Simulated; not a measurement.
**AlH3 with an Al vacancy: gradients before and after relaxing the atoms**

Start: a supercell of AlH3 (space group R-3c) built from an entry of the Crystallography Open Database (COD), with all atoms left at the host's positions.

```yaml
crystal:
  lattice:
    - [-4.43090, -2.55818, 3.92480]
    - [4.43090, -2.55818, 3.92480]
    - [0.00000, 5.11636, 3.92480]
  atoms:
    - { symbol: Al, position: [0.50000, 0.50000, 0.00000] }
    - { symbol: Al, position: [0.50000, 0.00000, 0.50000] }
    - { symbol: Al, position: [0.00000, 0.50000, 0.50000] }
    - { symbol: Al, position: [0.50000, 0.50000, 0.50000] }
    - { symbol: Al, position: [0.00000, 0.00000, 0.50000] }
    - { symbol: Al, position: [0.00000, 0.50000, 0.00000] }
    - { symbol: Al, position: [0.50000, 0.00000, 0.00000] }
    - { symbol: H, position: [0.43600, 0.56400, 0.75000] }
    - { symbol: H, position: [0.93600, 0.06400, 0.75000] }
    - { symbol: H, position: [0.93600, 0.56400, 0.25000] }
    - { symbol: H, position: [0.43600, 0.06400, 0.25000] }
    - { symbol: H, position: [0.75000, 0.43600, 0.56400] }
    - { symbol: H, position: [0.25000, 0.93600, 0.56400] }
    - { symbol: H, position: [0.25000, 0.43600, 0.06400] }
    - { symbol: H, position: [0.75000, 0.93600, 0.06400] }
    - { symbol: H, position: [0.56400, 0.75000, 0.43600] }
    - { symbol: H, position: [0.06400, 0.25000, 0.43600] }
    - { symbol: H, position: [0.06400, 0.75000, 0.93600] }
    - { symbol: H, position: [0.56400, 0.25000, 0.93600] }
    - { symbol: H, position: [0.56400, 0.43600, 0.25000] }
    - { symbol: H, position: [0.06400, 0.93600, 0.25000] }
    - { symbol: H, position: [0.06400, 0.43600, 0.75000] }
    - { symbol: H, position: [0.56400, 0.93600, 0.75000] }
    - { symbol: H, position: [0.25000, 0.56400, 0.43600] }
    - { symbol: H, position: [0.75000, 0.06400, 0.43600] }
    - { symbol: H, position: [0.75000, 0.56400, 0.93600] }
    - { symbol: H, position: [0.25000, 0.06400, 0.93600] }
    - { symbol: H, position: [0.43600, 0.25000, 0.56400] }
    - { symbol: H, position: [0.93600, 0.75000, 0.56400] }
    - { symbol: H, position: [0.93600, 0.25000, 0.06400] }
    - { symbol: H, position: [0.43600, 0.75000, 0.06400] }
```

Atom numbers follow the list; atoms alike are taken as one site, whose name carries the number of the first.

Computed with an electronic-structure code: DFT, PBE, plane waves and PAW, scalar-relativistic, collinear spin, 420 eV cutoff, Γ-centred 3×3×3 k-points, Fermi–Dirac smearing 0.01 eV, cell charge -1. Start moments as typed (μB): 0 0 0 0 0 0 0 0 0.5 0 0 0 0 0 0.5 0 0 0.5 0 0 0.5 0 0 0 0 0 0.5 0 0 0.5 0 by atom.

The largest force at the start is 0.31 eV/Å. Relaxing the ions at fixed cell moves them by 0.282 Å at most (atom 9, H) and 0.154 Å rms.

| site | atom | moved (Å) | first shell before | first shell after | V_zz before (10²¹ V/m²) | η before |
| --- | --- | --- | --- | --- | --- | --- |
| Al1 | 1 | 0.000 | 6 H at 1.71 Å | 6 H at 1.69–1.74 Å | 0.56 | 0.34 |
| Al4 | 4 | 0.000 | 6 H at 1.71 Å | 6 H at 1.72 Å | -0.036 | 0.00 |
| Al5 | 5 | 0.000 | 6 H at 1.71 Å | 6 H at 1.66–1.74 Å | -4.23 | 0.00 |
| H8 | 8 | 0.065 | 2 Al at 1.71 Å, angle 141° | 2 Al at 1.72–1.74 Å, angle 137° | 1.31 | 0.15 |
| H9 | 9 | 0.282 | 1 Al at 1.71 Å | 1 Al at 1.66 Å | 0.65 | 0.01 |
| H10 | 10 | 0.160 | 2 Al at 1.71 Å, angle 141° | 2 Al at 1.69–1.74 Å, angle 141° | 1.31 | 0.19 |
| H11 | 11 | 0.112 | 2 Al at 1.71 Å, angle 141° | 2 Al at 1.69–1.74 Å, angle 140° | 1.30 | 0.16 |

(1) How do the gradients change?

## Answers

(1) 

```json
{"site": "Al1", "atom": "1", "V_zz after": "1.43", "η after": "0.19", "change of V_zz": "+0.87"}
{"site": "Al4", "atom": "4", "V_zz after": "-0.078", "η after": "0.00", "change of V_zz": "-0.04"}
{"site": "Al5", "atom": "5", "V_zz after": "-5.69", "η after": "0.04", "change of V_zz": "-1.46"}
{"site": "H8", "atom": "8", "V_zz after": "1.18", "η after": "0.19", "change of V_zz": "-0.13"}
{"site": "H9", "atom": "9", "V_zz after": "0.76", "η after": "0.01", "change of V_zz": "+0.11"}
{"site": "H10", "atom": "10", "V_zz after": "1.30", "η after": "0.21", "change of V_zz": "-0.01"}
{"site": "H11", "atom": "11", "V_zz after": "1.27", "η after": "0.19", "change of V_zz": "-0.03"}
```

The largest change of V_zz is on Al5, from -4.23 to -5.69. In per cent, |V_zz| changes by +34 on Al (all sites that start above 2). The bond to hydrogen gets shorter (H–Al from 1.71 to 1.66 Å), and the gradient at hydrogen rises steeply with it. The electronic state changes along with the positions (absolute moment from 2.1 to 1.3 μB, the gap closes), so the changes aren't those of geometry alone.

The defect repeats with the cell of 31 atoms, so it feels its images: sites between two images don't show the values beside a lone defect, and zeros or small values of η there can come from the images' arrangement. Al and H carry a gradient in the pure host already, so the values there aren't the defect's effect alone. A uniform background compensates the cell's charge.
Before: With a gap of 0.2 eV on this mesh, small gradients can still move by 0.1 × 10²¹ V/m² or more as the k-mesh gets denser. The neighbours have not yet relaxed around the defect (largest force 0.31 eV/Å), so a real crystal will differ.
After: The relaxation keeps the symmetry of the vacancy's site, so distortions that break it, Jahn–Teller ones too, aren't explored. The defect cell has no gap above 0.1 eV on its mesh, so the values can hang on the smearing and the k-mesh.

Of two timed runs behind this (inputs of 31 atoms), the shorter took 28 s of wall time and the longer 62 s, on one thread of Arm Neoverse V2. Launch command: `dft run input.yaml --threads 1 --pin off --max-ram 2560MiB --backend cpu --events-out ev --progress --plain --runs-dir out`. The machines were shared with other jobs. The program was a development build.
